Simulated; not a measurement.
Input and command of a calculation (plane waves; scalar-relativistic PAW potentials unless the input names others):

```yaml
crystal:
  lattice:
    - [2.98435632, 0.0, 0.0]
    - [0.0, 2.98435632, 0.0]
    - [0.0, 0.0, 6.4019341]
  atoms:
    - { symbol: In, position: [0.0, 0.0, 0.0] }
    - { symbol: Sb, position: [0.0, 0.0, 0.5] }
basis:
  ecutwfc: 420
kpoints:
  mp_grid: { grid: [16, 16, 8] }
hamiltonian:
  xc: pbe
scf:
  occupations: { method: gaussian, width: 0.15 }
  max_iter: "yes please"
output:
  forces: true
  eigenvalues: true
  stress: true
```

```bash
dft run input.yaml --threads 1 --pin off --max-ram 2560MiB --backend cpu --events-out ev --progress --plain --runs-dir out
```

Task: What is wrong with this input?

Result: The program refuses it, because of a value of the wrong type (scf.max_iter: not typed → "yes please"). Without that key it is accepted.

Abridged log:
```
Error: YAML parse error: error: line 17 column 13: invalid u64
  --> <input>:17:13
   |
15 | scf:
16 |   occupations: { method: gaussian, width: 0.15 }
17 |   max_iter: "yes please"
   |             ^ invalid u64
18 | output:
19 |   forces: true
   |
```